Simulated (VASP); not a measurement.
A run of VASP 6.6.1 is set up as follows.

File INCAR:

```
PREC     = Accurate       # precision mode
ENCUT    = 520            # plane-wave cutoff, eV
EDIFF    = 1E-6           # SCF threshold, eV
ISMEAR   = 0              # smearing method
SIGMA    = 0.05           # smearing width, eV
LREAL    = F              # projectors in reciprocal space
LASPH    = T              # aspherical terms in the spheres
NELM     = 150            # most SCF steps
ALGO     = Normal         # electronic algorithm
ISIF     = 3              # what is computed and relaxed
LWAVE    = F              # write WAVECAR
LCHARG   = F              # write CHGCAR
ISPIN    = 2              # spin polarisation
MAGMOM   = 1 -1 0 0 0 0   # initial moments
LORBIT   = 11             # projections on sites
LMAXMIX  = 4              # l up to which the mixer works
LDAU     = T              # DFT+U
LDAUTYPE = 2            
LDAUL    = 2 -1           # shell
LDAUU    = 2 0            # U, eV
LDAUJ    = 0 0          
LDAUPRINT= 1            
GGA      = PS             # functional
IBRION   = 2              # ionic algorithm
NSW      = 70             # ionic steps
EDIFFG   = -0.02          # ionic threshold
ISYM     = 0
```

The input KPOINTS:

```
regular mesh
0
Gamma
  8 8 2
```

Contents of POSCAR:

```
TaS2
1.0
    3.3140005200      0.0000000000      0.0000000000
   -1.6570002600      2.8700086400      0.0000000000
    0.0000000000      0.0000000000     12.0969990500
Ta S
2 4
Direct
   -0.0011640000      0.0036330000      0.2509880000
   -0.0006810000     -0.0004900000      0.7500160000
    0.3282750000      0.6563090000      0.1197540000
    0.6697610000      0.3290870000      0.6209880000
    0.3385260000      0.6672200000      0.3787720000
    0.6706350000      0.3379270000      0.8787690000
```

Potentials or basis: VASP PAW PBE potentials, release 64 (Ta_pv, S).

The run is started by

```bash
$ cat potpaw_PBE.64/Ta_pv/POTCAR potpaw_PBE.64/S/POTCAR > POTCAR
$ mpirun -np 1 vasp_std > vasp.out
```

**Question.** Predict the band gap on the k mesh.

**Answer.** None (metal or under the smearing width).

**Question.** What does it give for the net moment?

**Answer.** 0.00 μB per cell.

Step by step:
```
step  energy change (eV)  largest force (eV/Å)  pressure (GPa)  volume (Å³)
   1              0.0000                0.6514            0.52       115.06
   2             -0.0116                0.3290           -0.99       116.09
   3             -0.0152                0.1644           -0.53       115.75
   4             -0.0151                0.1499            0.78       114.90
   5             -0.0169                0.0731            0.11       115.33
   6             -0.0173                0.0389            0.03       115.44
   7             -0.0173                0.0432            0.04       115.45
   8             -0.0175                0.0301           -0.02       115.55
   9             -0.0176                0.0498           -0.07       115.68
  10             -0.0177                0.0192            0.07       115.66
```

Caveat: the PAW data sets were made with another functional, which shifts forces and pressure a little. Zero-point motion and thermal expansion aren't in these numbers.

The PBEsol+U cell relaxation behind this (6 atoms in its input) took 23 min (wall time) on one MPI rank of Intel Xeon 6975P-C (Granite Rapids). The host was shared, so the time is rough.
